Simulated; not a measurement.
# ZrGe: rattling a relaxed structure

It was reached by relaxing an invented guess, and it needn't be the stable form of this composition.

Level of theory: DFT PBE, scalar-relativistic, plane waves, PAW. Cutoff 420 eV; k points 18×18×18 on the computed 2-atom cell (Γ-centred); Gaussian smearing, width 0.10 eV; no spin polarisation.

The cell below (2 atoms, space group Fm-3m (No. 225)) is relaxed within its symmetry.

```
Zr Ge
1.0
     0.00000    2.73917    2.73917
     2.73917    0.00000    2.73917
     2.73917    2.73917    0.00000
Zr Ge
1 1
Direct
  0.50000 0.50000 0.50000
  0.00000 0.00000 0.00000
```

For the test a repeat of it with 4 atoms (edges 3.87, 3.87, 6.71 Å) was strained at random (σ = 1.5 % a component), the atoms were moved at random (σ = 0.05 Å), and all was relaxed again on a coarse 6×6×6 mesh (in the run’s order of axes) with 0.20 eV smearing, with no symmetry imposed.

Problem. Does it come back?

Solution. It returns, within 2 meV/atom of the unmoved cell on that mesh and with the same symmetry when read at 0.1 Å (R-3m at 0.01 Å, so small strains and shifts remain). So it is stable against the distortions that fit this cell and that this random move excites. Modes that don't fit the cell aren't tested. Another cell of ZrGe relaxed alike, in Pnma (a Materials Project cell), lies 62 meV/atom lower, so this cell isn't the stable form at this level.

Wall-clock times, where recorded: PBE single point (4 atoms), 4.5 s; PBE cell relaxation (3 runs, 2 to 8 atoms), 33 s to 12 min each. They ran on one thread of Intel Xeon at 2.7 GHz. The times give a sense of scale, and aren't a controlled comparison. The hosts were shared, so the times are rough. The program was a development build.
